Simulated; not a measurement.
**Calculated with an electronic-structure code: Ca2CdAs2, single run**

Launch command:

```bash
dft run input.yaml --threads 1 --pin off --max-ram 2560MiB --backend cpu --events-out ev --progress --plain --runs-dir out
```

input.yaml:

```yaml
crystal:
  lattice:
    - [4.296944, 0.0, 0.0]
    - [2.148472, -8.21614, 0.0]
    - [0.0, 0.0, -7.109774]
  atoms:
    - { symbol: Ca, position: [0.30024, 0.39952, 0.4339] }
    - { symbol: Ca, position: [0.69976, 0.60048, 0.9339] }
    - { symbol: Ca, position: [0.46813, 0.06374, 0.77097] }
    - { symbol: Ca, position: [0.53187, 0.93626, 0.27097] }
    - { symbol: Cd, position: [0.09918, 0.80164, 0.60716] }
    - { symbol: Cd, position: [0.90082, 0.19836, 0.10716] }
    - { symbol: As, position: [0.06407, 0.87186, 0.98353] }
    - { symbol: As, position: [0.93593, 0.12814, 0.48353] }
    - { symbol: As, position: [0.32003, 0.35994, 0.99999] }
    - { symbol: As, position: [0.67997, 0.64006, 0.49999] }
  symmetry: { tolerance: 0.0003 }
kpoints:
  mp_grid: { grid: [4, 4, 3], shift: [0, 0, 0] }
magnetization:
  spin_polarized: false
scf:
  occupations: { method: fermi_dirac }
  eigensolver: { kind: davidson }
hamiltonian:
  pseudopotentials: { kind: paw }
  xc: pbe
basis:
  ecutwfc: 420
  precision: f64
output:
  forces: true
  stress: true
  eigenvalues: true
total_charge: 1
```

Origin of the cell: a database entry, scaled a little.

The smearing width isn't typed, so it takes its default of 0.1 eV.

Output (shortened):

```
SCF iter   1: F=—  HF=-43219.706984 eV  Δρ=2.60e-2  dr2=2.22e0
SCF iter   2: F=—  HF=-43219.382001 eV  Δρ=2.56e-2  dr2=1.37e0  defer=3
SCF iter   3: F=—  HF=-43218.949619 eV  Δρ=3.15e-3  dr2=2.13e-2  defer=22
SCF iter   4: F=—  HF=-43218.944554 eV  Δρ=4.44e-4  dr2=1.31e-3  defer=4
SCF iter   5: F=—  HF=-43218.944739 eV  Δρ=1.67e-4  dr2=8.06e-5  defer=1
SCF iter   6: F=—  HF=-43218.944794 eV  Δρ=5.81e-5  dr2=9.70e-6  defer=1
SCF iter   7: F=—  HF=-43218.944794 eV  Δρ=1.30e-5  dr2=6.51e-7
SCF iter   8: F=-43218.944794 eV  HF=-43218.944794 eV  Δρ=4.58e-6  dr2=3.81e-8
the search or the solves at the SCF's close seem to have found levels that the self-consistency loop had missed (the run counts 1). By its estimate they hold under 1e-12 electrons; where the […]
SCF 1 converged in 8 iterations: F = -43218.944794 eV  dr2 = 3.81e-8
SCF converged after 8 iterations
Free energy (F): -43218.944794 eV
Harris-Foulkes:  -43218.944794 eV  (|F-HF|=3.22e-8)
Internal energy: -43218.817262 eV  (E = F + TS)
E sigma→0 (E₀):  -43218.881028 eV
Entropy (-TS):   -0.127532 eV (-12.753 meV/atom)
Fermi energy:    8.496935 eV
--- Per-component energies (eV) ---
  E_band       = -2452.988561
  E_kinetic    = 2527.048557
  E_local      = -18613.696542  (includes V_loc(G=0)·N_el)
  E_nonlocal   = -2365.168559
  E_hartree    = 8922.602041
  E_xc         = -1215.645736
  E_vxc        = -1440.591429  (∫ρ·V_xc dr)
  E_paw        = -18937.527173  (= ΣΔE_a)
  E_vpaw       = -405.789152  (= ΣTr[D̂ρ^β])
  E_aug_tail   = 0.000033  (compensation charges beyond the density's cutoff)
  E_ewald      = -13536.429885
  E_smearing   = -0.127532  (= −TS)
  E_deformation_potential = 15.495665  (in the stress; not in F)
  Σ components = -43218.944794   (vs F -43218.944794, Δ=0.00e0)
--- Forces (eV/Å), atoms counted from 1 ---
  atom   1  Ca    -0.000000     0.004785    -0.009884
  atom   2  Ca    -0.000000    -0.004785    -0.009884
  atom   3  Ca     0.000000     0.064125     0.016527
  atom   4  Ca    -0.000000    -0.064125     0.016527
  atom   5  Cd     0.000000    -0.041622    -0.002791
  atom   6  Cd    -0.000000     0.041622    -0.002791
  atom   7  As    -0.000000     0.043714    -0.025880
  atom   8  As    -0.000000    -0.043714    -0.025880
  atom   9  As     0.000000    -0.028937     0.021969
  atom  10  As     0.000000     0.028937     0.021969
  max |Σ_I F_I| component: 1.17e-4 eV/Å
--- Stress (GPa, compression-positive) ---
        3.845812      -0.000000       0.000000
       -0.000000       3.653927      -0.000000
        0.000000      -0.000000       3.695553
  P = ⅓ Tr σ = 3.7318 GPa (37.318 kbar)
```

Caveats: charged cell with a uniform background, whose pressure depends on convention; no moments, though an odd count or open d shells may carry them; the k mesh is coarse if the cell is a metal.

The run took 39 s on 1 thread of Intel(R) Xeon(R) 6975P-C (Granite Rapids), on a shared host, peak memory 0.6 GiB, from the program's own first density.
